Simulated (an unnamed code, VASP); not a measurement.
# Ni3Ge: VASP beside the unnamed code

```xyz
4
Lattice="3.5767 0.0000 0.0000 0.0000 3.5767 0.0000 0.0000 0.0000 3.5767" Properties=species:S:1:pos:R:3 pbc="T T T"
Ni    1.7884    0.0000    1.7884
Ni    0.0000    1.7884    1.7884
Ni    1.7884    1.7884    0.0000
Ge    0.0000    0.0000    0.0000
```

The cell comes from a database or a generator and needn't be the stable form of this composition.

Alike in both runs: functional PBE; k mesh 6 × 6 × 6; occupations gaussian, width 0.1 eV; no spin polarisation.

The unnamed code relaxed the structure, and its values are those at the end. VASP's run is a single point on that final structure, the one shown.

|  | VASP | unnamed code |
| --- | --- | --- |
| version | VASP 6.6.1 | unnamed code |
| potentials or method | VASP PAW PBE potentials, release 64 (Ni, Ge_d) | scalar-relativistic, plane waves, PAW |
| plane-wave cutoff (eV) | 520 | 420 |
| valence electrons in the cell | 44 | 68 |

```tsv
	VASP	unnamed code	unnamed code less VASP
gap on the k mesh at the Fermi level (eV)	none	none	-
pressure (GPa)	0.4	0.2	-0.19
```

A gap of «none» marks a metal or a gap that the smearing closes. The two sets of potentials don't hold the same shells in valence.

Spin polarisation is off, so any magnetic state and its effect on volume and gap are missing.

Time and hardware:

- unnamed code: 12 s of wall time on 1 thread of an Arm Neoverse V1, started by `dft run input.yaml --threads 1 --pin off --max-ram 2560MiB --backend cpu --events-out ev --progress --plain --runs-dir out`.

Each run was timed once on a shared host, so it is rough. The unnamed code's time covers its whole relaxation, of 4 steps. The unnamed code was a development build. These times show the scale of the cost.
